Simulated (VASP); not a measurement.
Here is a VASP 6.6.1 calculation.

Contents of INCAR:

```
SYSTEM = In2Se3
ALGO = Normal
CSHIFT = 0.1
EDIFF = 1E-7
ENCUT = 520
GGA = PS
ISIF = 2
ISMEAR = 0
LASPH = .TRUE.
LCHARG = .FALSE.
LOPTICS = .TRUE.
LREAL = .FALSE.
LWAVE = .FALSE.
NBANDS = 46
NEDOS = 2000
NELM = 60
PREC = Accurate
SIGMA = 0.02
```

KPOINTS

```
k-points
0
G
  8 8 3
  0 0 0
```

File POSCAR:

```
In2Se3
1.0
    3.9754087609      0.0000000000      0.0000000000
    1.9860987340      3.4440312671      0.0000000000
    0.0164400351      0.0283337680      9.8640783640
In Se
2 3
Direct
    0.6668480600      0.6658312300      0.1896293000
    0.3331519400      0.3341687700      0.8103707000
    0.6665612000      0.6688156900      0.6763452800
    0.3334388000      0.3311843100      0.3236547200
    0.0000000000      0.0000000000      0.0000000000
```

Potentials or basis: VASP PAW PBE potentials, release 64 (In_d, Se).

The run is started by

```sh
$ cat potpaw_PBE.64/In_d/POTCAR potpaw_PBE.64/Se/POTCAR > POTCAR
$ mpirun -np 1 vasp_std > vasp.out
```

**Question.** Estimate the pressure.

**Answer.** -0.9 GPa.

**Question.** What does it give for the largest force?

**Answer.** 0.119 eV/Å.

**Question.** Estimate the band gap on the k mesh.

**Answer.** 0.15 eV, indirect (least direct gap 0.51 eV).

Stress tensor (GPa, compression positive):
```
-1.00  0.01  0.00
 0.01 -1.00 -0.01
 0.00 -0.01 -0.75
```

Caveat: the PAW data sets were made with another functional, which shifts forces and pressure a little; spin-orbit coupling is left out, which moves the levels of the heavy elements; an odd mesh through Γ misses points on the zone boundary, where band edges often lie. A hybrid or GW would open this gap; PBEsol tends to underestimate it.

The VASP run behind this (5 atoms in its input) took 5.1 min (wall time) on one MPI rank of Intel Xeon 6975P-C (Granite Rapids). The host was shared with other jobs, which can slow a run.
